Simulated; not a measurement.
SnSe under changes of volume

One of the cells (27.271 Å³/atom); the others are scaled copies at fixed shape and fractional positions:

```
Sn Se
1.0
     0.00000    3.01000    3.01000
     3.01000    0.00000    3.01000
     3.01000    3.01000    0.00000
Sn Se
1 1
Direct
  0.00000 0.00000 0.00000
  0.50000 0.50000 0.50000
```

Measurements of this composition are mostly on another form, of space group No. 62.

| Property | Result |
| --- | --- |
| Program | unnamed code |
| Functional | r2SCAN |
| Potentials or basis | all-electron LAPW, scalar-relativistic |
| Cutoff | 190 eV (chosen from the basis error) |
| Basis error allowed | 0.001 eV/atom |
| k mesh | 8 × 8 × 8 |
| Occupations | fermi-dirac, width 0.05 eV |
| Spin | no spin polarisation |

```tsv
volume (Å³/atom)	energy over the lowest point (meV/atom)	pressure (GPa)	gap on the mesh (eV)
25.635	?	?	?
26.180	6.87	2.2	0.65
26.725	1.43	1.0	0.55
27.271	0.00	-0.1	0.46
27.816	2.18	-1.1	0.37
28.362	7.59	-2.0	0.28
28.907	15.91	-2.8	0.20
```

Problem. What does the run at 25.635 Å³/atom give?

Solution. Energy over the lowest point 16.75 meV/atom; pressure 3.6 GPa; gap on the mesh 0.72 eV.

Worked out: A Birch-Murnaghan fit of order 3 (a polynomial in V^(-2/3)) to the other rows has its minimum at 27.20 Å³/atom with B0 = V·E''(V) = 53 GPa and B' = 4.4. It gives 16.77 meV/atom at 25.635 Å³/atom, against the run's 16.75, and -dE/dV = 3.6 GPa, against 3.6. A straight line through the other rows of the gap, of slope -4.54 eV per unit of ln V, extrapolates to 0.74 eV, against the run's 0.72.

Energies are extrapolated to zero smearing.

Caveats: spin-orbit coupling is left out, which moves the levels of the heavy elements.

A mesh can miss the band edges.

Time and hardware: 7 timed runs behind this (r2SCAN single point; inputs of 2 atoms) took 11 to 12 s of wall time each (median 12 s), on one thread of Arm Neoverse V1. Launch command: `dft run input.yaml --threads 1 --pin off --max-ram 3072MiB --backend cpu --events-out ev --progress --plain --runs-dir out`. The hosts were shared, and the program was a development build.
